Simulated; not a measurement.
# Density of states of HfIr3

Space group Pm-3m (No. 221). a = 3.926 Å, b = 3.926 Å, c = 3.926 Å, α = 90.00°, β = 90.00°, γ = 90.00°
| atom | site | symmetry | x | y | z |
| --- | --- | --- | --- | --- | --- |
| Hf | 1a | m-3m | 0.0000 | 0.0000 | 0.0000 |
| Ir | 3c | 4/mm.m | 0.0000 | 0.5000 | 0.5000 |

The runs use the primitive cell with vectors (3.926, 0.000, 0.000), (0.000, 3.926, 0.000), (0.000, 0.000, 3.926) Å, to which the k mesh refers.

The geometry is COD entry 1522740, unchecked; take it as a test cell.

Spin polarisation is left out, and whether a magnetic state lies lower isn't shown here.

No spin–orbit coupling, which matters for the heavy atoms here.

Computed with DFT, PBE, all-electron LAPW, scalar-relativistic.

Numerical set-up: a Γ-centred 11×11×11 k mesh, Fermi–Dirac smearing of 0.05 eV, basis error target 1 meV/atom, no spin polarisation.

States per eV and cell, averaged over 0.4 eV, from -11.0 to 6.8 eV, with energies (bin centres) from the Fermi level; empty bins are left out. The partial columns, the largest 3 alone, are projections on Löwdin-orthogonalised atomic shells (those that the program's projection atoms carry: the occupied ones and, for some elements, an empty d or f shell; other empty shells have no column), summed over atoms of an element. Weights on diffuse s and p shells depend on that basis and aren't pure angular character.

| E (eV) | total | Ir 5d | Hf 4f | Hf 5d |
| --- | --- | --- | --- | --- |
| -10.9 | 35.00 | 0.05 | 34.94 | 0.00 |
| -9.3 | 0.09 | 0.00 | 0.00 | 0.00 |
| -8.9 | 0.18 | 0.00 | 0.00 | 0.00 |
| -8.5 | 0.26 | 0.00 | 0.00 | 0.00 |
| -8.1 | 0.33 | 0.01 | 0.00 | 0.01 |
| -7.7 | 0.43 | 0.03 | 0.00 | 0.01 |
| -7.3 | 0.56 | 0.06 | 0.00 | 0.02 |
| -6.9 | 0.86 | 0.15 | 0.00 | 0.05 |
| -6.5 | 1.74 | 0.64 | 0.00 | 0.23 |
| -6.1 | 2.31 | 1.24 | 0.00 | 0.35 |
| -5.7 | 4.40 | 2.67 | 0.00 | 0.61 |
| -5.3 | 5.28 | 3.85 | 0.00 | 0.63 |
| -4.9 | 5.06 | 4.12 | 0.01 | 0.51 |
| -4.5 | 3.86 | 3.21 | 0.00 | 0.39 |
| -4.1 | 3.76 | 3.25 | 0.00 | 0.31 |
| -3.7 | 4.36 | 3.72 | 0.00 | 0.39 |
| -3.3 | 4.88 | 4.17 | 0.00 | 0.39 |
| -2.9 | 5.20 | 4.32 | 0.00 | 0.38 |
| -2.5 | 4.40 | 3.58 | 0.00 | 0.33 |
| -2.1 | 7.44 | 6.17 | 0.00 | 0.81 |
| -1.7 | 4.98 | 4.05 | 0.00 | 0.55 |
| -1.3 | 5.17 | 4.28 | 0.00 | 0.55 |
| -0.9 | 5.16 | 4.35 | 0.00 | 0.43 |
| -0.5 | 4.38 | 3.16 | 0.00 | 0.60 |
| -0.1 | 3.20 | 2.38 | 0.00 | 0.36 |
| 0.3 | 1.73 | 1.36 | 0.00 | 0.14 |
| 0.7 | 1.41 | 1.19 | 0.00 | 0.09 |
| 1.1 | 2.11 | 1.91 | 0.00 | 0.09 |
| 1.5 | 1.18 | 1.09 | 0.00 | 0.05 |
| 1.9 | 0.32 | 0.24 | 0.00 | 0.02 |
| 2.3 | 0.87 | 0.28 | 0.00 | 0.39 |
| 2.7 | 3.78 | 1.32 | 0.00 | 1.69 |
| 3.1 | 5.07 | 1.86 | 0.00 | 2.50 |
| 3.5 | 6.12 | 2.32 | 0.00 | 2.91 |
| 3.9 | 2.98 | 0.85 | 0.00 | 1.67 |
| 4.3 | 1.43 | 0.27 | 0.00 | 0.89 |
| 4.7 | 1.50 | 0.29 | 0.00 | 0.90 |
| 5.1 | 1.24 | 0.23 | 0.00 | 0.72 |
| 5.5 | 0.97 | 0.18 | 0.00 | 0.58 |
| 5.9 | 0.91 | 0.17 | 0.00 | 0.51 |
| 6.3 | 0.81 | 0.14 | 0.00 | 0.39 |
| 6.7 | 1.23 | 0.17 | 0.00 | 0.37 |

Q: Which of the resolved shells contributes most within 0.3 eV of the Fermi level?

A: Ir 5d, with 75 % of all states there; Hf 5d follows with 11 %.

Q: Where is the centre of the filled Ir 5d states between -14 eV and the top of the filled states?

A: -3.04 eV from the Fermi level.

Time and hardware: the run behind this (4 atoms in its input) took 3.4 min (wall time) on one thread (processor not recorded). The program was a development build.
